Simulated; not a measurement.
Crystal: SiRu.

```
CELL_PARAMETERS angstrom
4.70860 0.00000 0.00000
0.00000 4.70860 0.00000
0.00000 0.00000 4.70860
ATOMIC_POSITIONS crystal
Ru 0.12941 0.12941 0.12941
Ru 0.37059 0.87059 0.62941
Ru 0.62941 0.37059 0.87059
Ru 0.87059 0.62941 0.37059
Si 0.83758 0.83758 0.83758
Si 0.66242 0.16242 0.33758
Si 0.33758 0.66242 0.16242
Si 0.16242 0.33758 0.66242
```

The cell comes from a database or a generator and needn't be the stable form of this composition.

Base run:

```yaml
Program: an electronic-structure code
Functional: PBEsol
Potentials_or_basis: all-electron LAPW, scalar-relativistic
Cutoff: 289 eV
Density_cutoff: 1156 eV
Basis_error_allowed: 0.001 eV/atom
k_mesh: 6 × 6 × 6
Occupations: fermi-dirac, width 0.05 eV
Spin: no spin polarisation
```

Its results: band gap on the k mesh 0.27 eV, indirect (least direct gap 0.33 eV); pressure -2.4 GPa; largest force 0.045 eV/Å.

Q: The run is repeated on the same cell with these changes: functional from PBEsol to LDA; basis error allowed from 0.001 eV/atom to 0.002 eV/atom. What comes out?

A: Band gap on the k mesh 0.26 eV, indirect (least direct gap 0.32 eV); pressure -6.8 GPa; largest force 0.089 eV/Å.

A k mesh can miss the band edges.

Not every run made on this cell is shown here.

Wall time of the runs with 8 atoms in the input: PBEsol single point, 58 s on 4 threads of Arm Neoverse V2; LDA band structure, 79 s on 4 threads of Intel Xeon at 2.5 GHz (Skylake/Cascade Lake). Each time covers all that its run computed. The hosts were shared, and the program was a development build.
